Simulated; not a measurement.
## SiO2: course of a relaxation

The calculation used DFT LDA, scalar-relativistic, plane waves, PAW. Settings: 420 eV cutoff, 4×6×6 k-mesh, Gaussian smearing of 0.02 eV, no spin polarisation.

What was changed: strain along c alone, the other axes held, atoms relaxed: +1.0 %.

Command:

```bash
dft run input.yaml --threads 2 --pin off --max-ram 5120MiB --backend cpu --events-out ev --progress --plain --runs-dir out
```

Input:

```yaml
crystal:
  lattice:
    - [8.2529857337, 0.0, 0.0]
    - [0.0, 4.4038526041, 2.4660270495]
    - [0.0, -4.425099931, 2.503581861]
  atoms:
    - { symbol: Si, position: [0.9373561871, 0.6690029835, 0.3399599513] }
    - { symbol: Si, position: [0.4373561871, 0.3399599513, 0.6690029835] }
    - { symbol: Si, position: [0.5626438129, 0.6690029835, 0.3399599513] }
    - { symbol: Si, position: [0.0626438129, 0.3399599513, 0.6690029835] }
    - { symbol: O, position: [0.0, 0.6037125994, 0.6037125994] }
    - { symbol: O, position: [0.5430866232, 0.0320745853, 0.464307488] }
    - { symbol: O, position: [0.25, 0.2607978256, 0.5750919492] }
    - { symbol: O, position: [0.4569133768, 0.464307488, 0.0320745853] }
    - { symbol: O, position: [0.75, 0.5750919492, 0.2607978256] }
    - { symbol: O, position: [0.0430866232, 0.464307488, 0.0320745853] }
    - { symbol: O, position: [0.5, 0.6037125994, 0.6037125994] }
    - { symbol: O, position: [0.9569133768, 0.0320745853, 0.464307488] }
basis:
  ecutwfc: 420
kpoints:
  mp_grid: { grid: [4, 6, 6] }
hamiltonian:
  xc: lda
scf:
  occupations: { method: gaussian, width: 0.02 }
output:
  forces: true
  stress: true
  eigenvalues: true
relax:
  adjacent_minimum: "off"
  f_tol: 0.008
  max_steps: 40
```

F is the free energy.

Steps:

| step | F − F(1) (eV) | largest force component (eV/Å) |
| --- | --- | --- |
| 1 | 0.0000 | 0.340 |
| 2 | -0.0061 | 0.206 |
| 3 | -0.0161 | 0.015 |
| 4 | -0.0165 | 0.010 |
| 5 | -0.0166 | 0.001 |

Relaxed structure:

```yaml
crystal:
  lattice:
    - [8.25299, 0.00000, 0.00000]
    - [0.00000, 4.40385, 2.46603]
    - [0.00000, -4.42510, 2.50358]
  atoms:
    - { symbol: Si, position: [0.93750, 0.66872, 0.33991] }
    - { symbol: Si, position: [0.43748, 0.34017, 0.66921] }
    - { symbol: Si, position: [0.56250, 0.66872, 0.33991] }
    - { symbol: Si, position: [0.06252, 0.34017, 0.66921] }
    - { symbol: O, position: [0.00316, 0.59870, 0.59579] }
    - { symbol: O, position: [0.54447, 0.03306, 0.46971] }
    - { symbol: O, position: [0.25000, 0.25682, 0.57902] }
    - { symbol: O, position: [0.45854, 0.47114, 0.03037] }
    - { symbol: O, position: [0.75000, 0.57360, 0.26499] }
    - { symbol: O, position: [0.04146, 0.47114, 0.03037] }
    - { symbol: O, position: [0.49684, 0.59870, 0.59579] }
    - { symbol: O, position: [0.95553, 0.03306, 0.46971] }
```

It takes space group Pm (No. 6, monoclinic). Conventional cell: a = 4.970 Å, b = 8.253 Å, c = 5.047 Å, α = 90.00°, β = 119.00°, γ = 90.00°. Around Si (site symmetry 1) lie 4 O at 1.61 Å. Si (site symmetry 1) has 4 O at 1.61 Å as nearest neighbours. O (site symmetry 1) is surrounded by 2 Si at 1.61 Å. Around O (site symmetry 1) lie 2 Si at 1.61 Å. O (site symmetry m) is surrounded by 2 Si at 1.61 Å. O (site symmetry 1) is surrounded by 2 Si at 1.61 Å. O (site symmetry m) is surrounded by 2 Si at 1.61 Å.

The run converged. The run took 3 min on 2 threads of Intel(R) Xeon(R) Processor @ 2.50GHz (Skylake/Cascade Lake) (shared host), peak memory 0.66 GiB.